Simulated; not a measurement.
Input for the program (plane-wave DFT), CsO₂:

```yaml
crystal:
  lattice:
    - [2.307275886, -3.147050877, 0.0]
    - [2.307275886, 3.147050877, 0.0]
    - [0.0, 0.0, 3.8579069154]
  atoms:
    - { symbol: Cs, position: [0.5, 0.5, 0.0] }
    - { symbol: O, position: [0.10308105, 0.89691895, 0.5], spin: 0.35 }
    - { symbol: O, position: [0.89691895, 0.10308105, 0.5], spin: 0.35 }
total_charge: 1
basis:
  ecutwfc: 160
kpoints:
  mp_grid: { kspacing: 0.75 }
hamiltonian:
  xc: r2scan
scf:
  occupations: { method: fermi_dirac, width: "0.01 Ry" }
  lower_state_search: "off"
  mixing: { algorithm: broyden, preconditioner: ldos }
  max_iter: 97
output:
  forces: true
  stress: true
  eigenvalues: true
  populations: true
magnetization:
  spin_polarized: true
```

Command:

```bash
dft run input.yaml --threads 1 --pin off --max-ram 1331MiB --backend cpu --events-out ev --progress --plain --runs-dir out
```

From the log (HF is the Harris–Foulkes energy, dr2 the density residual in eV):

```text
Pseudopotential: Cs, paw, valence charge 9, recommended cutoff 500 eV (meta_gga)
Pseudopotential: O, paw, valence charge 6, recommended cutoff 500 eV (meta_gga)
Crystal: 3 atoms, lattice volume = 56.025 Å³
Basis set: ecut = 160 eV, 253 PW (Γ), exchange–correlation on 72×72×64 points (64 copies of the dense FFT grid, shifted against one another)
Bands: 15, of which v1, the nominal top of the filled ones, is band 10 counted from 1 (9 counted from 0)
Symmetry: 8 space group operations
Space group: Cmmm (ITA 65), of the structure as read, at distance tolerance 3.8e-5 Å
k-points: 8 of 27
PAW frozen core: Cs, regenerated for the run's functional (the file was generated under x = pbe(κ = 0.804, μ = 0.2195), c = pbe(β = 0.0667))
PAW frozen core: O, regenerated for the run's functional (the file was generated under x = pbe(κ = 0.804, μ = 0.2195), c = pbe(β = 0.0667))
Initial density: superposition of atomic densities
Starting moments: Σ|m| = 0.7 μB on 2 of 3 sites
spin=Collinear: LDOS preconditioning applied to the charge; magnetization (m = ρ↑ − ρ↓) channel mixes plain (no charge-response kernel on spin).
SCF iter   1: F=-6784.508283 eV  HF=-6800.671242 eV  Δρ=1.17e-1 (↑1.17e-1 ↓1.04e-1) dr2=1.91e1  dr2_τ=4.03e-1  dr2_m=5.44e-2  M=0.664 μB ∫|m|=0.674 μB
SCF iter   2: F=-6789.961959 eV  HF=-6797.462743 eV  Δρ=7.39e-2 (↑7.39e-2 ↓7.37e-2) dr2=8.85e0  dr2_τ=8.50e-2  dr2_m=4.80e-2  M=0.924 μB ∫|m|=0.936 μB  κ⁻¹=1.0e0(r=1)
SCF iter   3: F=-6794.284083 eV  HF=-6794.439434 eV  Δρ=3.18e-2 (↑1.74e-2 ↓3.18e-2) dr2=7.10e-1  dr2_τ=4.49e-2  dr2_m=2.18e-1  M=1.566 μB ∫|m|=1.592 μB  κ⁻¹=2.1e-3(r=2)
SCF iter   4: F=-6794.475217 eV  HF=-6794.614396 eV  Δρ=2.11e-2 (↑1.30e-2 ↓2.11e-2) dr2=6.14e-1  dr2_τ=9.06e-3  dr2_m=4.85e-2  M=1.847 μB ∫|m|=1.892 μB  κ⁻¹=1.5e-4(r=3)
   ...
SCF iter  10: F=-6794.697542 eV  HF=-6794.697539 eV  Δρ=6.06e-5 (↑6.06e-5 ↓5.98e-5) dr2=3.28e-6  dr2_τ=1.06e-7  dr2_m=1.15e-7  M=1.990 μB ∫|m|=2.059 μB  κ⁻¹=2.4e-4(r=5)
SCF iter  11: F=-6794.697543 eV  HF=-6794.697543 eV  Δρ=2.89e-5 (↑2.74e-5 ↓2.89e-5) dr2=7.97e-7  dr2_τ=1.49e-8  dr2_m=1.24e-8  M=1.990 μB ∫|m|=2.059 μB  κ⁻¹=3.2e-5(r=6)
SCF iter  12: F=-6794.697543 eV  HF=-6794.697543 eV  Δρ=7.56e-6 (↑7.56e-6 ↓7.12e-6) dr2=5.23e-8  dr2_τ=1.32e-9  dr2_m=1.11e-9  M=1.990 μB ∫|m|=2.059 μB
SCF 1 converged in 12 iterations: F = -6794.697543 eV  dr2 = 5.23e-8
this state was not tested for a lower state beside it, because the mixer in use, unlike msr1, does not test its closes by its own steps (another_mixer; see scf.mixing.algorithm and scf.lower_state_search)
SCF converged after 12 iterations
Magnetization: 1.9896 μB (10.9948 up, 9.0052 down)
Absolute magnetization: 2.0590 μB (∫|ρ↑−ρ↓|, with the PAW one-centre terms)
Per-site moments (μB) at R_I (Å): [(0.0218, 1.2690), (0.4574, 0.5352), (0.4574, 0.5352)]
Free energy (F): -6794.697543 eV
E sigma→0 (E₀):  -6794.694107 eV
Entropy (-TS):   -0.006871 eV (-2.290 meV/atom)
Fermi energy:    4.967410 eV
--- Forces (eV/Å), atoms counted from 1 ---
  atom   1  Cs     0.00000000     0.00000000     0.00000000
  atom   2  O      0.00000000    13.57433138     0.00000000
  atom   3  O     -0.00000000   -13.57433138    -0.00000000
--- Stress (GPa, compression-positive) ---
       21.480641       0.000000      -0.000000
        0.000000     -35.873575       0.000000
       -0.000000       0.000000      19.324926
  P = ⅓ Tr σ = 1.6440 GPa (16.440 kbar)
```

These settings were drawn at random to show what each does; none of the numbers is a converged property of the crystal. The charged cell sits in a uniform compensating background.

Wall times with 3 atoms in the input: r2SCAN single point, 4.7 s; PBE single point, 11 s. They ran on one thread (processor not recorded). This isn't a like-for-like benchmark. The program was a development build.
